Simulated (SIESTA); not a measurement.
The system is MoPt.

```
CELL_PARAMETERS angstrom
2.82147 0.00000 0.00000
-1.41074 2.44347 0.00000
0.00000 0.00000 4.52709
ATOMIC_POSITIONS crystal
Pt 0.33333 0.66667 0.50000
Mo 0.66667 0.33333 0.00000
```

The cell comes from a database or a generator and needn't be the stable form of this composition.

```yaml
Program: SIESTA 5.4.2
Task: single point
Functional: PBE
Potentials_or_basis: PseudoDojo 0.4 standard (PBE files)
Basis: DZP (energy shift 0.003 Ry; two zetas on semicore shells)
Grid_cutoff: 800 Ry
Energy_shift: 0.003 Ry
k_mesh: 11 × 11 × 6
Occupations: fermi-dirac, width 0.05 eV
Spin: no spin polarisation
```

On this cell: pressure 0.5 GPa; largest force under 0.003 eV/Å; band gap on the k mesh none (metal or under the smearing width).

The same run follows on a disturbed copy (atoms moved at random, drawn with an rms of 0.05 Å):

```xyz
2
Lattice="2.8215 0.0000 0.0000 -1.4107 2.4435 0.0000 0.0000 0.0000 4.5271" Properties=species:S:1:pos:R:3 pbc="T T T"
Pt    0.0150    1.6379    2.2794
Mo    1.4444    0.8088    0.0595
```

**Question.** What does the disturbed cell give?

**Answer.** The energy (extrapolated to zero smearing) moves by +6.5 meV/atom; pressure 0.7 GPa; largest force 0.553 eV/Å; band gap on the k mesh none (metal or under the smearing width).

Forces on the atoms (eV/Å):
```
Pt   0.098 -0.077  0.539
Mo  -0.098  0.076 -0.539
```

Stress tensor (GPa, compression positive):
```
-0.48  0.31  0.11
 0.31  0.03 -0.11
 0.11 -0.11  2.56
```

Caveats: short orbitals over semicore shells can move pressures by several GPa; the basis of atomic orbitals isn't converged, which shifts pressures, moduli and gaps.

Time and hardware: of two timed runs behind this (PBE single point; inputs of 2 atoms), the shorter needed 1.7 min of wall time and the longer 1.8 min, on one thread of Arm Neoverse V1. Launch command: `siesta < MoPt.fdf > MoPt.out 2>&1`. The hosts were shared with other jobs.
